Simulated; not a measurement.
Structure from Materials Project entry mp-1004 (possibly hypothetical), not relaxed further.

Input and log of a run on Nb₃Si: DFT, PBEsol, all-electron LAPW, scalar-relativistic.

```yaml
crystal:
  lattice:
    - [4.083869, 0.0, 0.0]
    - [0.0, 4.083869, 0.0]
    - [0.0, 0.0, 4.083869]
  atoms:
    - { symbol: Nb, position: [0.0, 0.5, 0.5] }
    - { symbol: Nb, position: [0.5, 0.5, 0.0] }
    - { symbol: Nb, position: [0.5, 0.0, 0.5] }
    - { symbol: Si, position: [0.0, 0.0, 0.0] }
kpoints:
  mp_grid: { grid: [8, 8, 8] }
  band_path:
    path:
      - [0.0, 0.0, 0.0]
      - [0.0, 0.5, 0.0]
      - [0.5, 0.5, 0.0]
      - [0.0, 0.0, 0.0]
      - [0.5, 0.5, 0.5]
      - [0.0, 0.5, 0.0]
      - [0.5, 0.5, 0.5]
      - [0.5, 0.5, 0.0]
    npoints: 8
scf:
  occupations: { method: fermi_dirac, width: 0.03 }
hamiltonian:
  xc: pbesol
  pseudopotentials: { kind: all_electron, lapw: { basis_error: 0.001 } }
output:
  forces: true
  stress: true
  eigenvalues: true
  fatbands: true
  populations: true
  dos: { projected: true, de: 0.2, e_range: [-14, 8] }
```

What the program printed:

```
Nb: projections on atomic orbitals take those of the free atom 1s2 2s2 2p6 3s2 3p6 3d10 4s2 4p6 4d4 5s1, of charge +0.00 (hamiltonian.pseudopotentials.projection_atoms)
Si: projections on atomic orbitals take those of the free atom 1s2 2s2 2p6 3s2 3p2, of charge +0.00 (hamiltonian.pseudopotentials.projection_atoms)
LAPW: plane waves up to 7.528 Å⁻¹, error target 1.0e-3 eV per atom; small_component_spin mean_spin; Si in spheres of 1.444 Å, 12 of its electrons in bands, Dirac shells []; Nb in spheres of 1.444 Å, 29 of its electrons in bands, Dirac shells []
Engine: dft
Pseudopotentials: kind: all_electron
Pseudopotential: Nb, LAPW, valence charge 29, Koelling and Harmon's equation, gaussian nucleus
Pseudopotential: Si, LAPW, valence charge 12, Koelling and Harmon's equation, gaussian nucleus
Functional definition: PBEsol
  exchange = pbesol_x
  correlation = pbesol_c
Crystal: 4 atoms, lattice volume = 68.111 Å³
Basis set: ecut = 215.9235053421542 eV, 461 PW (Γ), exchange–correlation at level 2
Bands: 60, of which v1, the nominal top of the filled ones, is band 50 counted from 1 (49 counted from 0)
Symmetry: 48 space group operations
Space group: Pm-3m (ITA 221), of the structure as read, at distance tolerance 4.1e-5 Å
k-points: 35 of 512
Non-local potential: Nb, projectors of the file, none
Non-local potential: Si, projectors of the file, none
Initial density: superposition of atomic densities (chi_scale 0.1, normalization cell, long waves kept (reshape's long-wave potential 0.00 eV rms))
Initial wavefunctions: plane waves of lowest kinetic energy (no species holds an atomic orbital)
Functional: x = pbesol(κ = 0.804, μ = 0.12345679012345678), c = pbesol(β = 0.046)
iter 1 solved again at ethr=1.52e-3 eV; its pass at ethr=1.00e-1 eV (dr2=1.50e0 eV) is discarded
SCF iter   1: F=—  HF=-319547.489138 eV  |F-HF|=—  |Δ(HF+E_count)|=         —  Δρ=4.47e-2  dr2=1.50e0  ethr=1.52e-3  ⟨swp⟩=2.0  Hψ=12924  notcnv=0
preconditioner: auto → Kerker (q_TF=auto, 2.904 Å⁻¹)  [metal: Δε(μ)=0.040 eV  Ē_g=6.396 eV  σ=0.030 eV  W_gap=0.32  n_scr=26 (ndim 8)  ℏωp=19.6 eV  f_vac=0.000  D(μ)=5.18/eV (n_scr^D=56)]
SCF iter   2: F=—  HF=-319545.809188 eV  |F-HF|=—  |Δ(HF+E_count)|=    1.68e0  Δρ=1.87e-2  dr2=2.41e-1  ethr=1.52e-3  ⟨swp⟩=2.0  Hψ=6370  notcnv=0
SCF iter   3: F=—  HF=-319545.738371 eV  |F-HF|=—  |Δ(HF+E_count)|=         —  Δρ=1.19e-2  dr2=1.11e-1  ethr=2.44e-4  ⟨swp⟩=2.0  Hψ=6613  notcnv=0
the basis was enlarged: its passes take 1.1 MiB over the memory plan, 1 of 1 planned eigensolver slots
SCF iter   4: F=—  HF=-319545.721397 eV  |F-HF|=—  |Δ(HF+E_count)|=   1.70e-2  Δρ=4.54e-3  dr2=2.07e-2  ethr=1.13e-4  ⟨swp⟩=2.0  Hψ=6358  notcnv=0
iter 5 solved again at ethr=2.07e-6 eV; its pass at ethr=2.09e-5 eV (dr2=2.04e-3 eV) is discarded
SCF iter   5: F=—  HF=-319545.720932 eV  |F-HF|=—  |Δ(HF+E_count)|=   4.65e-4  Δρ=1.25e-3  dr2=2.05e-3  ethr=2.07e-6  ⟨swp⟩=2.0  Hψ=10620  notcnv=0
SCF iter   6: F=—  HF=-319545.720611 eV  |F-HF|=—  |Δ(HF+E_count)|=   3.20e-4  Δρ=4.51e-4  dr2=2.80e-4  ethr=2.07e-6  ⟨swp⟩=2.0  Hψ=6332  notcnv=0
SCF iter   7: F=—  HF=-319545.720575 eV  |F-HF|=—  |Δ(HF+E_count)|=   3.68e-5  Δρ=1.12e-4  dr2=2.83e-5  ethr=2.83e-7  ⟨swp⟩=2.0  Hψ=6332  notcnv=0
SCF iter   8: F=—  HF=-319545.720566 eV  |F-HF|=—  |Δ(HF+E_count)|=   8.29e-6  Δρ=4.13e-5  dr2=1.18e-6  ethr=2.86e-8  ⟨swp⟩=2.0  Hψ=6332  notcnv=0
SCF iter   9: F=—  HF=-319545.720566 eV  |F-HF|=—  |Δ(HF+E_count)|=   4.98e-7  Δρ=1.23e-5  dr2=1.42e-7  ethr=1.19e-9  ⟨swp⟩=2.8  Hψ=6361  notcnv=0
SCF iter  10: F=—  HF=-319545.720566 eV  |F-HF|=—  |Δ(HF+E_count)|=   1.09e-7  Δρ=5.32e-6  dr2=5.18e-8  ethr=1.44e-10  ⟨swp⟩=2.8  Hψ=6360  notcnv=0
SCF iter  11: F=-319545.720566 eV  HF=-319545.720566 eV  |F-HF|=3.20e-9  |Δ(HF+E_count)|=   4.64e-8  Δρ=3.09e-6  dr2=7.87e-9  ethr=5.24e-11  ⟨swp⟩=2.0  Hψ=6332  notcnv=0
SCF 1 converged in 11 iterations: F = -319545.720566 eV  dr2 = 7.87e-9
NSCF: frozen V_eff on 57 k-points
SCF converged after 11 iterations
Free energy (F): -319545.720566 eV
Harris-Foulkes:  -319545.720566 eV  (|F-HF|=3.20e-9)
Internal energy: -319545.705289 eV  (E = F + TS)
E sigma→0 (E₀):  -319545.712928 eV
Entropy (-TS):   -0.015276 eV (-3.819 meV/atom)
Fermi energy:    18.430751 eV
--- Per-component energies (eV) ---
  E_band       = -11839.029448
  E_kinetic    = 330308.564936
  E_xc         = -10101.542943
  E_electrostatic = -639752.727282  (all electrons and nuclei)
  E_smearing   = -0.015276  (= −TS)
  E_closure    = 0.000000  (closes the sum)
  E_atoms      = -319506.223740  (free atoms, spherical and without spin; not in F)
  Σ components = -319545.720566   (vs F -319545.720566, Δ=0.00e0)
  Basis errors (estimates in eV, not in F): energy 1.7e-4 per atom: plane waves 1.3e-4 (6.3e-5 summed), levels above the bands 3.7e-92, relativity 1.6e-8, radial functions 4.3e-5, core shells 9.0e-8; eigenvalues (radial functions only) 1.4e-6; not estimated: angular momenta, meshes, grids; target (lapw.basis_error) 1.0e-3; muffin-tin radii Si 1.444 Å, Nb 1.444 Å
--- Forces (eV/Å), atoms counted from 1 ---
  atom   1  Nb     0.00000000     0.00000000    -0.00000000
  atom   2  Nb    -0.00000000     0.00000000     0.00000000
  atom   3  Nb     0.00000000    -0.00000000    -0.00000000
  atom   4  Si    -0.00000000    -0.00000000    -0.00000000
  max |Σ_I F_I| component: 8.05e-31 eV/Å
--- Stress (GPa, compression-positive) ---
       -7.114643      -0.000000      -0.000000
       -0.000000      -7.114643       0.000000
       -0.000000       0.000000      -7.114643
  P = ⅓ Tr σ = -7.1146 GPa (-71.146 kbar)
--- Band table (eV; the first three rows and the last of 35) ---
  k-point 0: bands = ["-324.0024", "-324.0024", "-324.0024", "-324.0000", "-324.0000", "-324.0000", "-324.0000", "-324.0000", "-324.0000", "-173.8788", "-173.8788", "-173.8788", "-173.8724", "-173.8724", "-173.8724", "-173.8486", "-173.8486", "-173.8486", "-173.8433", "-173.8433", "-173.8433", "-173.8432", "-173.8432", "-173.8432", "-114.8961", "-71.1758", "-71.1758", "-71.1758", "-36.0738", "-35.7876", "-35.7876", "-12.5934", "-12.5934", "-12.5934", "-11.9526", "-11.9526", "-11.9526", "-11.5162", "-11.5162", "-11.5162", "8.9548", "13.6465", "15.3094", "15.3094", "15.6545", "15.6545", "15.6545", "18.1894", "18.1894", "18.1894", "19.9911", "19.9911", "19.9911", "22.3095", "22.3095", "22.8401", "23.6934", "24.4412", "24.4412", "24.4412"]
  k-point 1: bands = ["-324.0024", "-324.0024", "-324.0024", "-324.0000", "-324.0000", "-324.0000", "-324.0000", "-324.0000", "-324.0000", "-173.8788", "-173.8788", "-173.8788", "-173.8724", "-173.8724", "-173.8724", "-173.8486", "-173.8486", "-173.8486", "-173.8433", "-173.8433", "-173.8433", "-173.8432", "-173.8432", "-173.8432", "-114.8961", "-71.1758", "-71.1758", "-71.1758", "-36.0643", "-35.7973", "-35.7874", "-12.5706", "-12.5706", "-12.5598", "-11.9612", "-11.9612", "-11.9569", "-11.5627", "-11.5333", "-11.5333", "9.1077", "13.8105", "15.0977", "15.5042", "15.6726", "15.6726", "15.7321", "18.0154", "18.0154", "18.0606", "19.8026", "20.4359", "20.4359", "22.0150", "22.3214", "23.2432", "23.3737", "23.7522", "23.7522", "24.4424"]
  k-point 2: bands = ["-324.0024", "-324.0024", "-324.0024", "-324.0000", "-324.0000", "-324.0000", "-324.0000", "-324.0000", "-324.0000", "-173.8788", "-173.8788", "-173.8788", "-173.8724", "-173.8724", "-173.8724", "-173.8486", "-173.8486", "-173.8486", "-173.8433", "-173.8433", "-173.8433", "-173.8432", "-173.8432", "-173.8432", "-114.8961", "-71.1758", "-71.1758", "-71.1758", "-36.0376", "-35.8243", "-35.7871", "-12.5087", "-12.5087", "-12.4626", "-11.9890", "-11.9890", "-11.9673", "-11.6910", "-11.5746", "-11.5746", "9.5336", "14.1132", "14.5900", "15.6703", "15.6703", "15.9453", "16.0503", "17.9319", "17.9319", "18.0930", "19.3384", "21.0848", "21.0848", "21.2164", "22.1996", "22.6609", "22.9096", "22.9096", "23.3105", "24.4452"]
  k-point 34: bands = ["-324.0024", "-324.0024", "-324.0024", "-324.0000", "-324.0000", "-324.0000", "-324.0000", "-324.0000", "-324.0000", "-173.8788", "-173.8788", "-173.8788", "-173.8724", "-173.8724", "-173.8724", "-173.8486", "-173.8486", "-173.8486", "-173.8433", "-173.8433", "-173.8433", "-173.8433", "-173.8433", "-173.8433", "-114.8961", "-71.1758", "-71.1758", "-71.1758", "-35.8809", "-35.8809", "-35.8809", "-12.9107", "-12.5499", "-12.5499", "-12.5499", "-11.5934", "-11.5934", "-11.5934", "-11.5068", "-11.5068", "10.1389", "15.2385", "15.2385", "15.2385", "16.5093", "16.5093", "16.5093", "18.3669", "18.3669", "18.3669", "19.7823", "19.7823", "19.7823", "20.5053", "20.8484", "20.8484", "21.8258", "23.7597", "23.7597", "23.7597"]
--- Löwdin populations: 4 sites ---
  site symbol       q [e]
     0     Nb     40.8669
     1     Nb     40.8669
     2     Nb     40.8669
     3     Si     14.2330
  spilling = 0.001213 (of n_electrons = 137.000000)
```

Spin polarisation is left out, and whether a magnetic state lies lower isn't shown here.

Cost: the run behind this (4 atoms in its input) needed 73 s on one thread (processor not recorded). The program was a development build.
